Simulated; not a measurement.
Here is a calculation.

Contents of input.yaml:

```yaml
crystal:
  lattice:
    - [0.0, 3.0125, 3.0125]
    - [3.0125, 0.0, 3.0125]
    - [3.0125, 3.0125, 0.0]
  atoms:
    - { symbol: La, position: [0.0, 0.0, 0.0] }
    - { symbol: P, position: [0.5, 0.5, 0.5] }
kpoints:
  mp_grid: { grid: [8, 8, 8] }
scf:
  occupations: { method: fermi_dirac, width: 0.05 }
hamiltonian:
  xc: pbesol
  pseudopotentials: { kind: all_electron, lapw: { basis_error: 0.001 } }
output:
  forces: true
  stress: true
  eigenvalues: true
  populations: true
```

Potentials or basis: all-electron LAPW, scalar-relativistic.

Launch:

```bash
$ dft run input.yaml --threads 2 --pin off --max-ram 6144MiB --backend cpu --events-out ev --progress --plain --runs-dir out
```

Problem. Predict the Loewdin charges.

Solution. La +0.44; P -0.41 e.

Problem. Estimate the band gap on the k mesh.

Solution. None (metal or under the smearing width).

Problem. Estimate the pressure.

Solution. -1.7 GPa.

Spin-orbit coupling is left out, which matters for the levels of La.

Timing: the PBEsol single point behind this (2 atoms in its input) took 3.1 s of wall time on 2 threads of Arm Neoverse V1, with a peak memory of 0.26 GiB. The host was shared, so the time is rough. The program was a development build.
